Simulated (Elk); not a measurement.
A run of Elk 11.2.3 (patched build) is set up as follows.

run.py

```python
from ase.io import read
from dftd3.ase import DFTD3
from dftd4.ase import DFTD4
from ase.calculators.elk import ELK, ElkProfile

atoms = read("ThP.xyz", format="extxyz")
params = {
    'tasks': [[0]],
    'xctype': [100, 117, 130],
    'ngridk': [6, 6, 6],
    'rgkmax': 8.0,
    'gmaxvr': 14.0,
    'lmaxapw': 9,
    'lmaxo': 8,
    'nrmtscf': 1.5,
    'nempty': 8,
    'epspot': 1e-06,
    'epsengy': 1e-05,
    'maxscl': 120,
    'stype': 3,
    'swidth': 0.001837466,
    'tforce': True,
}
atoms.calc = ELK(profile=ElkProfile(command="elk", sppath="./"), directory=".", **params)
print("forces (eV/A)")
print(atoms.get_forces().round(5))
print("energy (eV)", atoms.get_potential_energy())
for name, calc in [('D3', DFTD3(method='rpbe', damping='d3zero')), ('D3(BJ)', DFTD3(method='rpbe', damping='d3bj')), ('D4', DFTD4(method='rpbe'))]:
    copy = atoms.copy()
    copy.calc = calc
    print("dispersion", name, "energy (eV)", copy.get_potential_energy())
print("Fermi level (eV)", atoms.calc.get_fermi_level())
```

Potentials or basis: APW+lo.

Run with:

```console
$ OMP_NUM_THREADS=4 python run.py
```

(1) What does it give for the bulk modulus?

(2) Predict the equilibrium volume.

Results:

(1) 119 GPa (rough).

(2) 24.43 Å³/atom (rough: see the caveat).

Caveat: the basis is too light for moduli.

The RPBE+D4 equation of state behind this (2 atoms in its input) took 79 s of wall time on 4 threads of Arm Neoverse N1. The host was shared with other jobs.
